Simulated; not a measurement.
## CuAgO2: single point, PBE, ferromagnetic start (computed with an electronic-structure code, plane waves, PAW)

Command:

```bash
dft run input.yaml --threads 4 --pin off --max-ram 8192MiB --backend cpu --events-out ev --progress --plain --runs-dir out
```

input.yaml:

```yaml
crystal:
  lattice:
    - [3.0798093146, -1.4185479853, -0.0401465307]
    - [3.0798093146, 1.4185479853, -0.0401465307]
    - [-1.9124288219, 0.0, 5.4795706899]
  atoms:
    - { symbol: Cu, position: [0.5, 0.5, 0.5], spin: 2.0 }
    - { symbol: Ag, position: [0.0, 0.0, 0.0] }
    - { symbol: O, position: [0.1452587874, 0.1452587874, 0.7136126002] }
    - { symbol: O, position: [0.8547412126, 0.8547412126, 0.2863873998] }
basis:
  ecutwfc: 420
  ecutrho_ratio: 4
kpoints:
  mp_grid: { grid: [8, 8, 4] }
hamiltonian:
  xc: pbe
scf:
  occupations: { method: gaussian, width: 0.05 }
output:
  forces: true
  stress: true
  eigenvalues: true
  populations: true
  write_density: true
  write_potential: true
  elf: true
  volumetric_format: npy
magnetization:
  spin_polarized: true
```

Problem. What does this run give?

Solution. gap on the mesh zero (metallic on this mesh); pressure 3.0 GPa; diagonal stress 4.4, 1.7, 3.0 GPa.

Output (shortened):

```
Engine: dft, aarch64-unknown-linux-gnu
Crystal: 4 atoms, lattice volume = 47.661 Å³
Basis set: ecut = 420 eV, 943 PW (Γ), exchange–correlation on 48×48×80 points (8 copies of the dense FFT grid, shifted against one another)
Symmetry: 4 space group operations
Space group: C2/m (ITA 12), of the structure as read, at distance tolerance 3.6e-5 Å
Magnetic group: BNS 12.58 (UNI 65), of the structure as read, at distance tolerance 3.6e-5 Å
k-points: 78 of 256
Starting moments: Σ|m| = 2 μB on 1 of 4 sites
Initial wavefunctions: pseudopotential atomic-orbital guess
Functional: x = pbe(κ = 0.804, μ = 0.2195149727645171), c = pbe(β = 0.06672455060314922)
[…]
Magnetization: -0.0000 μB (25.0000 up, 25.0000 down)
Absolute magnetization: 0.0000 μB (∫|ρ↑−ρ↓|, with the PAW one-centre terms)
Spin contamination: 0.0000 ħ² per cell (⟨S²⟩ above its minimum at these occupations)
Per-site moments (μB) at R_I (Å): [(-2.208318295244301e-6, 0.7817504132883826), (1.4213355032735584e-6, 0.8827883775413868), (-6.217649909025336e-7, 0.7817504132883826), (-6.217649909388219e-7, 0.7817504132883826)]
Free energy (F): -15346.975728 eV
Harris-Foulkes:  -15346.975728 eV  (|F-HF|=2.86e-10)
Internal energy: -15346.973967 eV  (E = F + TS)
E sigma→0 (E₀):  -15346.974848 eV
Entropy (-TS):   -0.001761 eV (-0.440 meV/atom)
Fermi energy:    11.639584 eV
--- Forces (eV/Å), atoms counted from 1 ---
  atom   1  Cu     0.00000000    -0.00000000    -0.00000000
  atom   2  Ag    -0.00000000     0.00000000     0.00000000
  atom   3  O     -0.07500216    -0.00000000    -0.25431350
  atom   4  O      0.07500216     0.00000000     0.25431350
--- Stress (GPa, compression-positive) ---
        4.355514       0.000000      -0.755000
        0.000000       1.718815       0.000000
       -0.754999       0.000000       2.952503
  P = ⅓ Tr σ = 3.0089 GPa (30.089 kbar)
--- Löwdin populations: 4 sites ---
  site symbol       q [e]    m [muB]
     0     Cu     17.8427    -0.0000
     1     Ag     18.2618     0.0000
     2      O      6.8407    -0.0000
     3      O      6.8407    -0.0000
  spilling = 0.004281 (of n_electrons = 50.000000)
```

Time: 8.1 s on 4 threads of Arm Neoverse V1 (shared host), peak memory 0.49 GiB.

Caveats: starting moments were lost.
